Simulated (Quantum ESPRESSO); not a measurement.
The system is SiS2.

```xyz
6
Lattice="-2.7820 4.7725 2.7760 2.7820 -4.7725 2.7760 2.7820 4.7725 -2.7760" Properties=species:S:1:pos:R:3 pbc="T T T"
S     1.1618   -1.1282    2.7760
S     1.6202    5.9007    0.0000
S     1.6202    3.6443    2.7760
S     1.1618    1.1282    0.0000
Si    0.0000    0.0000    1.3880
Si    0.0000    0.0000    4.1640
```

```yaml
Program: Quantum ESPRESSO 7.5
Task: relaxation of cell and atoms
Functional: revPBE
Dispersion: D3(BJ)
Potentials_or_basis: PseudoDojo 0.4.1 SR PBEsol standard
Cutoff: 707 eV
Density_cutoff: 2830 eV
k_mesh: 4 × 4 × 4
Occupations: cold, width 0.1 eV
Spin: no spin polarisation
```

At the start: pressure -0.6 GPa; volume 24.57 Å³/atom.

Problem. Where does the relaxation end?

Solution. Over 14 steps the energy falls by 10.1 meV/atom and the volume is 22.26 Å³/atom (-9.4 %); space group Ibam (No. 72, to 0.05 Å).

Step by step:
```
step  energy change (eV)  largest force (eV/Å)  pressure (GPa)  volume (Å³)
   1              0.0000                0.1999           -0.64       147.43
   2             -0.0026                0.1493           -0.78       147.33
   3             -0.0107                0.0800           -1.37       146.52
   4             -0.0138                0.1245           -1.44       145.95
   5             -0.0250                0.1937           -1.26       143.20
   6             -0.0315                0.1345           -0.75       141.11
   7             -0.0348                0.0194           -0.20       139.95
   8             -0.0362                0.0483            0.03       139.70
   9             -0.0384                0.1194            0.25       139.37
  10             -0.0430                0.2017            0.51       138.47
  11             -0.0506                0.2531            0.71       136.45
  12             -0.0573                0.1929            0.59       134.23
  13             -0.0603                0.0722            0.23       133.46
  14             -0.0609                0.0116            0.01       133.53
```

Final structure:
```xyz
6
Lattice="-2.6560 4.5900 2.7383 2.6560 -4.5900 2.7383 2.6560 4.5900 -2.7383" Properties=species:S:1:pos:R:3 pbc="T T T"
S     1.1837   -1.1256    2.7383
S     1.4723    5.7157    0.0000
S     1.4723    3.4644    2.7383
S     1.1837    1.1256    0.0000
Si    0.0000    0.0000    1.3691
Si    0.0000    0.0000    4.1074
```

Caveat: the potentials were made for another functional, which shifts forces and pressure; this smearing can shift energies of a crystal with a gap.

The revPBE+D3(BJ) cell relaxation behind this (6 atoms in its input) took 17 min of wall time on one thread of Arm Neoverse V1. The host was shared with other jobs.
